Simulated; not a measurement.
In2HgTe4 (I-4) from a database structure was relaxed with 3 functionals in a PAW code, cell and atoms free, the symmetry of the start kept (meshes: PBE 6×6×6, r2SCAN 6×6×6, PBEsol 6×6×6). (Simulation; spin polarisation is off.)

The r2SCAN result:
```
In Hg Te
1.0
    -3.17868    3.17868    6.28769
     3.17868   -3.17868    6.28769
     3.17868    3.17868   -6.28769
In Hg Te
2 1 4
Cartesian
  3.1787 0.0000 3.1438
  0.0000 0.0000 6.2877
  0.0000 0.0000 0.0000
  1.4706 4.6151 1.7194
  1.7081 -1.4364 8.0071
  1.7423 1.4706 -1.7194
  1.4364 1.7081 4.5683
```

It is tetragonal, I-4 (No. 82); a = 6.357 Å, c = 12.575 Å in the conventional setting, 36.30 Å³ an atom. Around In lie 4 Te at 2.83 Å; around In lie 4 Te at 2.82 Å; around Hg lie 4 Te at 2.86 Å; around Te lie 2 In at 2.82–2.83 Å and 1 Hg at 2.86 Å.

(1) Order the functionals by the relaxed volume, smallest first.
A. PBE
B. r2SCAN
C. PBEsol

(2) What lattice does PBE give?

(3) How does the cell change with PBEsol?

(4) Held at the r2SCAN cell, what mean stress does PBE find, and does its sign point to its own minimum?

Answers

(1) C (34.44 Å³/atom), B (36.30 Å³/atom), A (37.21 Å³/atom).

(2) a = 6.407 Å, c = 12.692 Å; the volume differs by +2.5 % from r2SCAN's. In is surrounded by 4 Te at 2.86 Å; In is surrounded by 4 Te at 2.85 Å; Hg is surrounded by 4 Te at 2.89 Å (further sites aren't listed).

(3) a = 6.239 Å, c = 12.385 Å; the volume differs by -5.1 % from r2SCAN's. In has 4 Te at 2.82 Å; In has 4 Te at 2.81 Å; Hg has 4 Te at 2.83 Å (further sites aren't listed).

(4) Yes. PBE +1.17 GPa, and its relaxed volume is +2.5 % from r2SCAN's. Compression counts positive, so a positive stress asks for a larger cell.

Wall times with 7 atoms in the input: PBE band structure, 63 s; PBEsol relaxation, 1.8 min; PBE relaxation, 2 min; r2SCAN relaxation, 4.3 min. They ran on 2 threads of AMD EPYC 7R13 (Zen 3). Launch command: `dft run input.yaml --threads 2 --pin off --max-ram 29491MiB --backend cpu --events-out ev --progress --plain --runs-dir out`. The times give a sense of scale, and aren't a controlled comparison. The hosts were shared with other jobs. The program was a development build.
